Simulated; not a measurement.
# IrO2 (Pa-3): relaxation of cell and atoms with LDA

Aim: the relaxation of cell and atoms of IrO2 with LDA.

Everything below comes from runs of the program. Logs are shortened: lines on timing, memory, paths and dates and some standing lists are left out, and cuts for length are marked.

## Step 1: The structure

It takes space group Pa-3 (No. 205, cubic). The conventional cell has a = 4.903 Å, b = 4.903 Å, c = 4.903 Å, α = 90.00°, β = 90.00°, γ = 90.00°. Ir (site symmetry -3) has 6 O at 2.01 Å as nearest neighbours. O (site symmetry 3) is surrounded by 3 Ir at 2.01 Å.

Measurements of this composition are mostly on another form, of space group No. 136.

## Step 2: Relaxation of cell and atoms, LDA

File input.yaml:

```yaml
crystal:
  lattice:
    - [4.9033745779, 0.0, 0.0]
    - [0.0, 4.9033745779, 0.0]
    - [0.0, 0.0, 4.9033745779]
  atoms:
    - { symbol: Ir, position: [0.0, 0.0, 0.0] }
    - { symbol: Ir, position: [0.0, 0.5, 0.5] }
    - { symbol: Ir, position: [0.5, 0.0, 0.5] }
    - { symbol: Ir, position: [0.5, 0.5, 0.0] }
    - { symbol: O, position: [0.34986536, 0.34986536, 0.34986536] }
    - { symbol: O, position: [0.65013464, 0.84986536, 0.15013464] }
    - { symbol: O, position: [0.15013464, 0.65013464, 0.84986536] }
    - { symbol: O, position: [0.84986536, 0.15013464, 0.65013464] }
    - { symbol: O, position: [0.65013464, 0.65013464, 0.65013464] }
    - { symbol: O, position: [0.34986536, 0.15013464, 0.84986536] }
    - { symbol: O, position: [0.84986536, 0.34986536, 0.15013464] }
    - { symbol: O, position: [0.15013464, 0.84986536, 0.34986536] }
hamiltonian:
  xc: lda
  pseudopotentials: { kind: paw }
kpoints:
  mp_grid: { grid: [5, 5, 5] }
scf:
  occupations: { method: fermi_dirac, width: 0.05 }
output:
  forces: true
  stress: true
  eigenvalues: true
relax:
  f_tol: 0.01
  max_steps: 40
  cell: { stress_tol: 0.05 }
```

Potentials or basis: built-in PAW.

On the command line:

```console
$ dft run input.yaml --threads 4 --pin off --max-ram 11264MiB --backend cpu --events-out ev --progress --plain --runs-dir out
```

Output:

```text
Warning: RAYON_NUM_THREADS=4 ignored (pool sized by the plan → 4); use --threads N
Engine: dft, x86_64-unknown-linux-gnu
Pseudopotentials: kind: paw
Pseudopotential: Ir, paw, valence charge 17, recommended cutoff 420 eV (normal), Ir.paw
Pseudopotential: O, paw, valence charge 6, recommended cutoff 420 eV (normal), O.paw
Functional definition: SPW92
  exchange = slater_x
  correlation = pw_c
Crystal: 12 atoms, lattice volume = 117.892 Å³
Basis set: ecut = 420 eV, 2325 PW (Γ)
Bands: 70, of which v1, the nominal top of the filled ones, is band 58 counted from 1 (57 counted from 0)
Symmetry: 24 space group operations
Space group: Pa-3 (ITA 205), of the structure as read, at distance tolerance 4.9e-5 Å
k-points: 11 of 125
Non-local potential: Ir, projectors of the file, l = 0: 3, l = 1: 2, l = 2: 2, l = 3: 1
Non-local potential: O, projectors of the file, l = 0: 2, l = 1: 2, l = 2: 1
PAW form: soft (Blöchl's): semilocal exchange-correlation on the pseudo side does not see the compensation charge
PAW frozen core: Ir, regenerated for the run's functional, and the local potential with it (the file was generated under x = pbe(κ = 0.804, μ = 0.2195149727645171), c = pbe(β = 0.06672455060314922))
PAW frozen core: O, regenerated for the run's functional, and the local potential with it (the file was generated under x = pbe(κ = 0.804, μ = 0.2195149727645171), c = pbe(β = 0.06672455060314922))
PAW one-centre angular grid: Ir, 590 points (default); XC on 64 Gauss nodes
PAW one-centre angular grid: O, 110 points (default); XC on 64 Gauss nodes
Initial density: superposition of atomic densities (neutral atoms: chi_scale 0, normalization atom), corrected by the library's trained network
Initial wavefunctions: pseudopotential atomic-orbital guess
Functional: x = slater, c = lda
SCF iter   1: F=—  HF=-51085.548523 eV  |F-HF|=—  |Δ(HF+E_count)|=         —  Δρ=2.31e-2  dr2=5.10e-1  ethr=1.77e-3  ⟨swp⟩=5.4  Hψ=2630  notcnv=0  defer=12
preconditioner: auto → Kerker (q_TF=auto, 2.721 Å⁻¹)  [metal: Δε(μ)=0.043 eV  Ē_g=10.745 eV  σ=0.050 eV  W_gap=0.21  n_scr=32 (ndim 8)  ℏωp=31.3 eV  f_vac=0.000  D(μ)=10.52/eV (n_scr^D=122)]
SCF iter   2: F=—  HF=-51085.455244 eV  |F-HF|=—  |Δ(HF+E_count)|=   9.33e-2  Δρ=9.99e-3  dr2=1.09e-1  ethr=4.40e-4  ⟨swp⟩=2.0  Hψ=986  notcnv=0  defer=18
SCF iter   3: F=—  HF=-51085.431568 eV  |F-HF|=—  |Δ(HF+E_count)|=   2.37e-2  Δρ=1.63e-3  dr2=1.96e-3  ethr=9.39e-5  ⟨swp⟩=2.0  Hψ=1264  notcnv=0  defer=18
SCF iter   4: F=—  HF=-51085.431170 eV  |F-HF|=—  |Δ(HF+E_count)|=   3.98e-4  Δρ=1.93e-4  dr2=3.05e-5  ethr=1.69e-6  ⟨swp⟩=1.8  Hψ=1132  notcnv=0  defer=18
SCF iter   5: F=—  HF=-51085.431176 eV  |F-HF|=—  |Δ(HF+E_count)|=   5.69e-6  Δρ=4.76e-5  dr2=2.00e-6  ethr=2.63e-8  ⟨swp⟩=2.0  Hψ=1211  notcnv=0  defer=18
SCF iter   6: F=-51085.431176 eV  HF=-51085.431176 eV  |F-HF|=4.03e-8  |Δ(HF+E_count)|=   2.18e-7  Δρ=8.16e-6  dr2=8.98e-8  ethr=8.62e-11  ⟨swp⟩=9.0  Hψ=3017  notcnv=0
SCF 1 converged in 6 iterations: F = -51085.431176 eV  dr2 = 8.98e-8
relax step   1: F+E_penalty+E_count = -51085.43117628 eV  Δ(F+E_penalty+E_count) = +0.000e0 eV  max|allowed force component| = 6.347e-2 eV/Å  Δτ_max = 0.0000 Å  P = -15.333 GPa  Ω = 117.892 Å³  (6 SCF iters, dr2 threshold 1.00e-7 eV, accepted)
Crystal: 12 atoms, lattice volume = 112.221 Å³
Basis set: ecut = 420 eV, 2109 PW (Γ)
Initial density: handed on by an earlier stage of this run
Initial wavefunctions: those handed on with the density
iter 1 solved again at ethr=5.29e-5 eV; its pass at ethr=3.10e-3 eV (dr2=6.13e-2 eV) is discarded
SCF iter   1: F=—  HF=-51085.754727 eV  |F-HF|=—  |Δ(HF+E_count)|=         —  Δρ=9.16e-3  dr2=6.05e-2  ethr=5.29e-5  ⟨swp⟩=2.0  Hψ=3005  notcnv=0
preconditioner: auto → Kerker (q_TF=auto, 2.743 Å⁻¹)  [metal: Δε(μ)=0.038 eV  Ē_g=11.344 eV  σ=0.050 eV  W_gap=0.18  n_scr=32 (ndim 8)  ℏωp=32.1 eV  f_vac=0.000  D(μ)=10.19/eV (n_scr^D=122)]
SCF iter   2: F=—  HF=-51085.740495 eV  |F-HF|=—  |Δ(HF+E_count)|=   1.42e-2  Δρ=3.91e-3  dr2=1.20e-2  ethr=5.21e-5  ⟨swp⟩=2.5  Hψ=1248  notcnv=0
SCF iter   3: F=—  HF=-51085.737264 eV  |F-HF|=—  |Δ(HF+E_count)|=   3.23e-3  Δρ=8.62e-4  dr2=5.93e-4  ethr=1.04e-5  ⟨swp⟩=2.0  Hψ=1178  notcnv=0
SCF iter   4: F=—  HF=-51085.737173 eV  |F-HF|=—  |Δ(HF+E_count)|=   9.05e-5  Δρ=1.22e-4  dr2=1.30e-5  ethr=5.12e-7  ⟨swp⟩=2.4  Hψ=1247  notcnv=0
[... 76 lines left out ...]
SCF converged after 8 iterations
Free energy (F): -51085.706023 eV
Harris-Foulkes:  -51085.706023 eV  (|F-HF|=3.64e-11)
Internal energy: -51085.625479 eV  (E = F + TS)
E sigma→0 (E₀):  -51085.665751 eV
Entropy (-TS):   -0.080544 eV (-6.712 meV/atom)
Fermi energy:    16.933856 eV
--- Per-component energies (eV) ---
  E_band       = -644.755354
  E_kinetic    = 3886.810663
  E_local      = -7470.299858  (includes V_loc(G=0)·N_el)
  E_nonlocal   = 721.742430
  E_hartree    = 2698.992882
  E_xc         = -1638.562824
  E_vxc        = -1936.126463  (∫ρ·V_xc dr)
  E_paw        = -36989.155942  (= ΣΔE_a)
  E_vpaw       = -1244.888544  (= ΣTr[D̂ρ^β])
  E_aug_tail   = 0.020654  (compensation charges beyond the density's cutoff)
  E_ewald      = -12297.595264
  E_core_change = 2.421781  (= ΣΔE_core)
  E_smearing   = -0.080544  (= −TS)
  E_closure    = -0.000000  (closes the sum)
  Σ components = -51085.706023   (vs F -51085.706023, Δ=0.00e0)
--- Forces (eV/Å), atoms counted from 1 ---
  atom   1  Ir    -0.00000000    -0.00000000    -0.00000000
  atom   2  Ir     0.00000000    -0.00000000     0.00000000
  atom   3  Ir    -0.00000000     0.00000000     0.00000000
  atom   4  Ir    -0.00000000    -0.00000000    -0.00000000
  atom   5  O      0.00001996     0.00001996     0.00001996
  atom   6  O     -0.00001996     0.00001996    -0.00001996
  atom   7  O     -0.00001996    -0.00001996     0.00001996
  atom   8  O      0.00001996    -0.00001996    -0.00001996
  atom   9  O     -0.00001996    -0.00001996    -0.00001996
  atom  10  O      0.00001996    -0.00001996     0.00001996
  atom  11  O      0.00001996     0.00001996    -0.00001996
  atom  12  O     -0.00001996     0.00001996     0.00001996
  max |Σ_I F_I| component: 2.66e-17 eV/Å
--- Stress (GPa, compression-positive) ---
       -0.008912       0.000000       0.000000
        0.000000      -0.008912      -0.000000
        0.000000      -0.000000      -0.008912
  P = ⅓ Tr σ = -0.0089 GPa (-0.089 kbar)
--- Band table (eV; the first three rows and the last of 11) ---
  k-point 0: bands = ["-76.5324", "-76.5293", "-76.5293", "-76.5293", "-33.5246", "-33.5246", "-33.5246", "-33.4811", "-33.4811", "-33.4673", "-33.4673", "-33.4673", "-33.0894", "-33.0754", "-33.0754", "-33.0754", "-4.7179", "-3.0986", "-3.0986", "-3.0986", "-2.1519", "-2.1519", "-2.1519", "-1.2265", "7.3069", "7.3069", "7.3069", "7.7686", "7.7686", "7.7686", "8.7978", "8.7978", "10.2864", "10.2864", "10.2864", "10.8720", "10.8720", "10.8720", "10.8970", "10.8970", "12.9189", "12.9747", "12.9747", "12.9747", "13.4856", "14.2082", "14.2082", "14.2082", "14.5144", "14.5144", "14.5396", "14.5396", "14.5396", "14.9147", "14.9147", "14.9147", "15.5799", "17.0954", "17.0954", "17.0954", "18.2851", "18.2851", "18.2851", "21.4643", "21.4643", "21.6822", "21.7778", "21.7778", "21.7778", "26.9549"]
  k-point 1: bands = ["-76.5321", "-76.5296", "-76.5293", "-76.5293", "-33.5205", "-33.5204", "-33.5201", "-33.4852", "-33.4798", "-33.4713", "-33.4709", "-33.4686", "-33.0883", "-33.0770", "-33.0762", "-33.0761", "-4.5463", "-3.1437", "-3.0283", "-2.9860", "-2.3177", "-2.2085", "-2.2033", "-1.4230", "7.4744", "7.5387", "7.6148", "7.9274", "8.0309", "8.0691", "8.6803", "8.8657", "9.4839", "9.7832", "9.9866", "10.3638", "10.4543", "11.4165", "11.5127", "11.6819", "12.1047", "12.4665", "12.5234", "12.6804", "13.0908", "13.9367", "13.9454", "14.2778", "14.6503", "14.6995", "14.7629", "14.8046", "14.9206", "15.0734", "15.3869", "15.5183", "15.6990", "17.0028", "17.0058", "17.1353", "18.3787", "18.5362", "18.5641", "21.0213", "21.3270", "21.4421", "21.4915", "21.5786", "22.2629", "26.3551"]
  k-point 2: bands = ["-76.5313", "-76.5303", "-76.5293", "-76.5293", "-33.5116", "-33.5110", "-33.5094", "-33.4960", "-33.4797", "-33.4790", "-33.4763", "-33.4720", "-33.0852", "-33.0809", "-33.0773", "-33.0772", "-4.0789", "-3.4882", "-2.8611", "-2.7844", "-2.4510", "-2.3449", "-2.2235", "-1.8711", "7.8199", "7.9754", "8.1507", "8.2687", "8.3547", "8.7680", "8.8665", "9.0412", "9.1834", "9.2833", "9.3289", "9.4390", "10.5183", "10.7035", "10.8765", "11.2839", "12.1904", "12.2435", "12.4609", "12.6411", "12.7649", "13.2896", "14.1051", "14.1221", "14.8408", "14.9079", "15.1197", "15.2179", "15.3345", "15.5082", "15.6280", "15.9696", "16.2703", "16.7065", "16.7625", "16.8233", "18.9918", "19.2653", "19.3545", "20.0089", "20.6674", "20.7684", "21.1195", "21.2148", "23.6249", "25.1308"]
  k-point 10: bands = ["-76.5303", "-76.5300", "-76.5300", "-76.5300", "-33.5211", "-33.5180", "-33.5180", "-33.5155", "-33.4692", "-33.4692", "-33.4653", "-33.4653", "-33.0798", "-33.0789", "-33.0785", "-33.0785", "-3.3326", "-3.1329", "-3.0796", "-3.0796", "-2.4459", "-2.4459", "-2.3736", "-2.3006", "7.6198", "7.6198", "7.6477", "7.8603", "8.2672", "8.2672", "8.3320", "8.3320", "10.3821", "10.7404", "10.9763", "10.9763", "11.2851", "11.2851", "11.6741", "11.6741", "11.9973", "12.2495", "12.2495", "12.4461", "12.5783", "12.5783", "12.7576", "13.0495", "13.9499", "13.9499", "14.4576", "14.4576", "14.9294", "15.0543", "15.0832", "15.0832", "17.3914", "17.4590", "17.4590", "17.6001", "18.7164", "19.0171", "19.0384", "19.0384", "21.2241", "21.2241", "21.5060", "21.5060", "25.8270", "26.3997"]
--- Relaxed structure (5 steps of the walk, 5 accepted, 2 SCFs on fresh bases) ---
  F+E_penalty+E_count = -51085.70602338 eV   max|allowed force component| = 1.996e-5 eV/Å   (the final SCF, on the basis selected at the relaxed cell)
  cell:  # Å, volume = 112.4312 Å³
    - [4.82646235257367, 2.6000054249227684e-33, 0.0]
    - [2.6642030897356764e-33, 4.82646235257367, 0.0]
    - [4.975319023000359e-34, 0.0, 4.82646235257367]
  atoms:
    - { symbol: Ir, position: [-2.8560490002925406e-20, 1.8426122582532475e-20, 2.6717877744672052e-20] }
    - { symbol: Ir, position: [-2.856049000292521e-20, 0.5, 0.5] }
    - { symbol: Ir, position: [0.5, 1.8426122582532502e-20, 0.5] }
    - { symbol: Ir, position: [0.5, 0.5, 2.6717877744672046e-20] }
    - { symbol: O, position: [0.34968819060634065, 0.34968819060634065, 0.34968819060634065] }
    - { symbol: O, position: [0.6503118093936594, 0.8496881906063406, 0.15031180939365935] }
    - { symbol: O, position: [0.15031180939365935, 0.6503118093936594, 0.8496881906063406] }
    - { symbol: O, position: [0.8496881906063406, 0.15031180939365935, 0.6503118093936594] }
    - { symbol: O, position: [0.6503118093936594, 0.6503118093936594, 0.6503118093936594] }
    - { symbol: O, position: [0.34968819060634065, 0.15031180939365935, 0.8496881906063406] }
    - { symbol: O, position: [0.8496881906063406, 0.34968819060634065, 0.15031180939365935] }
    - { symbol: O, position: [0.15031180939365935, 0.8496881906063406, 0.34968819060634065] }
```

It took 6.6 s on 4 threads of Intel Xeon 6975P-C (Granite Rapids), shared host; peak memory 0.54 GiB.

Results:

* Free energy: -51085.7060 eV
* Relaxed volume: 9.37 Å³/atom
* Relaxed cell: a = 4.826 Å, b = 4.826 Å, c = 4.826 Å, α = 90.00°, β = 90.00°, γ = 90.00°
* Space group after relaxing (to 0.05 Å): Pa-3 (No. 205)
* Energy gained by relaxing: 22.9 meV/atom
* Ionic steps: 7
* Pressure after relaxing: 0.0 GPa
* Band gap on the k mesh: none (metal or under the smearing width)

The path:
| step | energy change (eV) | largest force (eV/Å) | volume (Å³) |
| --- | --- | --- | --- |
| 1 | 0.0000 | 0.1099 | 117.89 |
| 2 | -0.3060 | 0.0337 | 112.22 |
| 3 | -0.3051 | 0.0040 | 112.59 |
| 4 | -0.3053 | 0.0000 | 112.57 |
| 5 | -0.2741 | 0.0004 | 112.57 |
| 6 | -0.2753 | 0.0000 | 112.43 |
| 7 | -0.2748 | 0.0000 | 112.43 |

Final structure:
```xyz
12
Lattice="4.8265 0.0000 0.0000 0.0000 4.8265 0.0000 0.0000 0.0000 4.8265" Properties=species:S:1:pos:R:3 pbc="T T T"
Ir    0.0000    0.0000    0.0000
Ir    0.0000    2.4132    2.4132
Ir    2.4132    0.0000    2.4132
Ir    2.4132    2.4132    0.0000
O     1.6878    1.6878    1.6878
O     3.1387    4.1010    0.7255
O     0.7255    3.1387    4.1010
O     4.1010    0.7255    3.1387
O     3.1387    3.1387    3.1387
O     1.6878    0.7255    4.1010
O     4.1010    1.6878    0.7255
O     0.7255    4.1010    1.6878
```

Levels at points of the mesh, in eV from the Fermi level:
| k point | band 54 | band 55 | band 56 | band 57 | band 58 | band 59 | band 60 | band 61 | band 62 | band 63 |
| --- | --- | --- | --- | --- | --- | --- | --- | --- | --- | --- |
| (0.00, 0.00, 0.00) | -2.02 | -2.02 | -2.02 | -1.35 | 0.16 | 0.16 | 0.16 | 1.35 | 1.35 | 1.35 |

Caveat: the plane-wave basis is chosen anew once the cell has moved, so the energies of steps on either side of that aren't comparable; the pressure holds a Pulay correction of +1.2 GPa for the finite cutoff; the PAW data sets come from PBE, with cores solved anew for the run's functional, which leaves a small shift of forces and pressure. The run has no spin-orbit coupling, so splittings on Ir are missing.
